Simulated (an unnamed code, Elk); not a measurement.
**Spin spirals in Fe (Im-3m)**

The geometry is a structure as deposited in COD (the entry's cell lengths or inner coordinates differ somewhat from later room-temperature determinations), held fixed and not relaxed.

Common settings: LDA, 12×12×12 k mesh, Fermi–Dirac smearing of 0.05 eV. PAW means the unnamed code on its default frozen-core files; LAPW is all-electron LAPW in the unnamed code; Elk is version 11.2.3 with local patches, all-electron APW+lo. Site moments are integrated in spheres about the atoms, whose radii differ between the methods.

The reference run was typed so:

```yaml
crystal:
  lattice:
    - [-1.443, 1.443, 1.443]
    - [1.443, -1.443, 1.443]
    - [1.443, 1.443, -1.443]
  atoms:
    - { symbol: Fe, position: [0.0, 0.0, 0.0], spin: 2.3, spin_axis: [1.0, 0.0, 0.0] }
magnetization:
  noncollinear: true
  spin_spiral: { q: [0.0, 0.0, 0.0] }
kpoints:
  mp_grid: { grid: [12, 12, 12] }
scf:
  occupations: { method: fermi_dirac, width: 0.05 }
  lower_state_search: "off"
hamiltonian:
  xc: lda
  pseudopotentials: { kind: paw }
output:
  eigenvalues: false
```

Command: `dft run input.yaml --threads 2 --pin off --max-ram 5120MiB --backend cpu --events-out ev --progress --plain --runs-dir out`

The input for «spiral at 0.167 of the way from Γ to N» by LAPW differs from it in these lines, output keys apart:

```diff
-  spin_spiral: { q: [0.0, 0.0, 0.0] }
+  spin_spiral: { q: [0.0, 0.0, 0.0833333333] }
-  mp_grid: { grid: [12, 12, 12] }
+  mp_grid: { grid: [12, 12, 12], shift: [0.0, 0.0, 0.5] }
-  pseudopotentials: { kind: paw }
+  pseudopotentials: { kind: all_electron, lapw: { basis_error: 0.0005 } }
```

Flat spirals without spin–orbit coupling: moments start in the xy plane and turn about z by q·R from cell to cell, and their directions inside a cell are free. q runs from Γ to N = (0.000, 0.000, 0.500) in reciprocal cell vectors. Energies count from each method's run at q = 0. Each q is a vector of the k mesh, and the mesh is shifted by q/2 where needed, so that both spin components are sampled on the same points as at q = 0.

```
fraction of Γ–N  q (1/Å)  ΔF PAW (meV/cell)  ΔF LAPW (meV/cell)  ΔF Elk (meV/cell)  largest moment, PAW (μB)
          0.000    0.000                0.0                 0.0                0.0                      2.31
          0.167    0.257               +9.1                +9.0                  –                      2.28
          0.333    0.513              +26.4                   –              +25.9                      2.28
          0.500    0.770              +69.0               +68.5                  –                      2.23
          0.667    1.026                  ?                   –                  –                      2.14
          0.833    1.283             +184.3                   –                  –                      2.06
          1.000    1.539             +207.2                   –                  –                         ?
```

Question: Fill in "ΔF PAW (meV/cell)" for the row "0.667".

Answer: +128.8.

Question: Fill in "largest moment, PAW (μB)" for the row "1.000".

Answer: 2.01.

q = 0 is the lowest point of the line, so the state at q = 0 is stable against these spirals.

Question: The line ends at half a reciprocal vector. Fit ΔF(f) = A₁(1 − cos πf) + A₂(1 − cos 2πf) to the PAW points, leaving out f = 0.333. What does it give?

Answer: A₁ = +103.3 and A₂ = -17.0 meV/cell, with a worst miss of 3.8 meV. At f = 0.333 the fit gives +26.1 meV against the computed +26.4. In a Heisenberg model A₁ and A₂ sum the couplings to the first and second lattice planes normal to q.

Elk makes no search for lower states. The PAW files were made with PBE; the program remakes their cores once for the run's functional and then keeps them frozen. The unnamed-code runs typed with the search for lower states off end where their start leads. The magnetic state is the one that this cell and start allow. It needn't be the compound's measured order, which may need a larger cell or be absent. Left out because it ended on other moments than the unnamed-code runs: Elk, spiral at 1 of the way from Γ to N.

Wall times: unnamed code (10 runs), 4.5 s to 2 min each. They ran on 2 threads of Intel Xeon Platinum 8259CL (Skylake/Cascade Lake). The hosts were shared, and the unnamed code was a development build.
